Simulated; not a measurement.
# RbCl: a single-point run

Wanted: a converged single-point run for RbCl, and a check of what comes out. The structure is shown as the input types it.

Method: density functional or hybrid calculation with the settings of its input, plane waves (as first typed).

7 further runs of the same task are left out: 4 for a known fault of the program, 2 that didn't finish, 1 set aside as unsound or not needed.

**1. The structure to begin with**

The structure is cubic, space group Fm-3m (No. 225). Conventional cell: a = 6.611 Å, b = 6.611 Å, c = 6.611 Å, α = 90.00°, β = 90.00°, γ = 90.00°. Rb (site symmetry m-3m) is surrounded by 6 Cl at 3.31 Å. Around Cl (site symmetry m-3m) lie 6 Rb at 3.31 Å.

Coordinates:

```cif
data_structure
_symmetry_space_group_name_H-M 'Fm-3m'
_symmetry_Int_Tables_number 225
_cell_length_a 6.6115
_cell_length_b 6.6115
_cell_length_c 6.6115
_cell_angle_alpha 90.000
_cell_angle_beta 90.000
_cell_angle_gamma 90.000
_cell_volume 289.00
loop_
_atom_site_label
_atom_site_type_symbol
_atom_site_symmetry_multiplicity
_atom_site_Wyckoff_symbol
_atom_site_fract_x
_atom_site_fract_y
_atom_site_fract_z
_atom_site_occupancy
Rb1 Rb 4 a 0.00000 0.00000 0.00000 1
Cl1 Cl 4 b 0.50000 0.00000 0.00000 1
```

**2. The run**

Input file input.yaml:

```yaml
crystal:
  lattice:
    - [0.0, 3.3057264435, 3.3057264435]
    - [3.3057264435, 0.0, 3.3057264435]
    - [3.3057264435, 3.3057264435, 0.0]
  atoms:
    - { symbol: Rb, position: [0.0, 0.0, 0.0] }
    - { symbol: Cl, position: [0.5, 0.5, 0.5] }
kpoints:
  mp_grid: { grid: [4, 4, 4] }
hamiltonian:
  xc: r2scan
scf:
  occupations: { method: fixed }
  n_extra_bands: 4
  convergence: { dr2_threshold: 1.0e-20 }
  max_iter: 52
output:
  forces: true
  stress: true
  eigenvalues: true
```

Started as:

```sh
$ dft run input.yaml --threads 4 --pin off --max-ram 3686MiB --backend cpu --events-out ev --progress --plain --runs-dir out
```

Q: Will this input give a usable result? If not, why, and what should change?

The program finished normally. Convergence says nothing about whether the input makes sense.

Look at the input: scf.convergence.dr2_threshold is 1.0e-20. The risk: threshold needlessly tight. Once met, so tight a threshold does no harm; it costs cycles.

To check: delete scf.convergence.dr2_threshold (the default then holds).

Run times: of two timed runs behind this (inputs of 2 atoms), the shorter took 8 s of wall time and the longer 9.4 s, on 4 threads (processor not recorded). For example: r2SCAN single point, 8 s. The program was a development build.
